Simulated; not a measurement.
Ta2Se:

```
Ta Se
1.0
     3.37500    0.00000    0.00000
     0.00000    3.37500    0.00000
     0.00000    0.00000    9.83200
Ta Se
4 2
Direct
  0.00000 0.50000 0.92240
  0.50000 0.00000 0.07760
  0.00000 0.50000 0.24470
  0.50000 0.00000 0.75530
  0.00000 0.50000 0.63350
  0.50000 0.00000 0.36650
```

Base run:

```yaml
Program: an electronic-structure code
Functional: PBEsol
Potentials_or_basis: built-in PAW
Cutoff: "420 eV (not typed: the program's choice for these potentials)"
k_mesh: 8 × 8 × 3
Occupations: fermi-dirac, width 0.05 eV
Spin: no spin polarisation
Hubbard_terms: Ta d U = 2 eV
```

Its results: band gap on the k mesh none (metal or under the smearing width); pressure -1.5 GPa; largest force 0.085 eV/Å.

After a change of settings the same cell gave: band gap on the k mesh none (metal or under the smearing width); pressure 0.3 GPa; largest force 0.274 eV/Å. Which change was it?
A. hubbard terms from Ta d U = 2 eV to Ta d U = 4 eV
B. hubbard terms from Ta d U = 2 eV to Ta d U = 3 eV
C. hubbard terms from Ta d U = 2 eV to none; hubbard projectors from ortho-atomic (the default) to none

A.

Caveats: spin-orbit coupling is left out, which moves the levels of the heavy elements; U without spin polarisation on a metal has little footing; the PAW data sets come from PBE, with cores solved anew for the run's functional, which leaves a small shift of forces and pressure.

Wall times with 6 atoms in the input: PBEsol band structure, 42 s; PBEsol+U band structure (7 runs), 45 to 57 s each. They ran on 2 threads of Intel Xeon at 2.5 GHz (Skylake/Cascade Lake). Launch command: `dft run input.yaml --threads 2 --pin off --max-ram 5632MiB --backend cpu --events-out ev --progress --plain --runs-dir out`. This isn't a like-for-like benchmark. The hosts were shared, so the times are rough. The program was a development build.
